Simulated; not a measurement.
Structures of SnS: which is lowest?

Plane-wave DFT with scalar-relativistic PAW potentials, cutoff 420 eV, Γ-centred meshes chosen by cell and gap, Gaussian smearing with energies taken to zero width. Every cell was relaxed (cell and atoms) in a run of its own, within the symmetry of its start. Functional: PBEsol.

Relaxed structures (starts from databases or built by putting these elements on another compound's sites):
A. R3m, 2 atoms in the computed cell, a = 4.063 Å, c = 9.950 Å; sites (symmetry × multiplicity) Sn 3m × 3, S 3m × 3; start: built
B. Pnma, 8 atoms in the computed cell, a = 11.097 Å, b = 3.984 Å, c = 4.232 Å; sites (symmetry × multiplicity) Sn .m. × 4, S .m. × 4; start: database
C. Aem2, 4 atoms in the computed cell, a = 10.993 Å, b = 5.736 Å, c = 5.758 Å; sites (symmetry × multiplicity) Sn .m. × 4, S .m. × 4; start: database
D. Fm-3m, 2 atoms in the computed cell, a = 5.739 Å; sites (symmetry × multiplicity) Sn m-3m × 4, S m-3m × 4; start: database
E. P2_1/m, 4 atoms in the computed cell, a = 4.080 Å, b = 4.028 Å, c = 5.918 Å, β = 108.1°; sites (symmetry × multiplicity) Sn m × 2, S m × 2; start: database

Rank them by energy. Could pressure change the order?

```csv
structure,group,E − E(lowest) (meV/atom),V (Å³/atom),gap on mesh (eV)
B,Pnma,0.0,23.39,0.74
E,P2_1/m,9.6,23.12,0.04
D,Fm-3m,40,23.63,0.70
A,R3m,44,23.71,0.26
C,Aem2,95,45.39,1.34
```

B is lowest, 10 meV/atom under E. The two lowest differ in volume by under 3 %, too little for a first-order estimate of what pressure does to that pair (other pairs aren't weighed here); with rigid cells even 3 % in favour of the higher one would need about 2 GPa. Other structures may lie lower than all of these, and vibrations aren't counted.

Timing: 5 timed runs behind this (PBEsol cell relaxation; inputs of 2 to 8 atoms) took 6 s to 4.8 min of wall time each (median 98 s), on 1 to 4 threads of various AMD EPYC, Arm Neoverse and Intel Xeon processors. Launch command of the longest: `dft run input.yaml --threads 1 --pin off --max-ram 2560MiB --backend cpu --events-out ev --progress --plain --runs-dir out`. The hosts were shared with other jobs. The program was a development build.
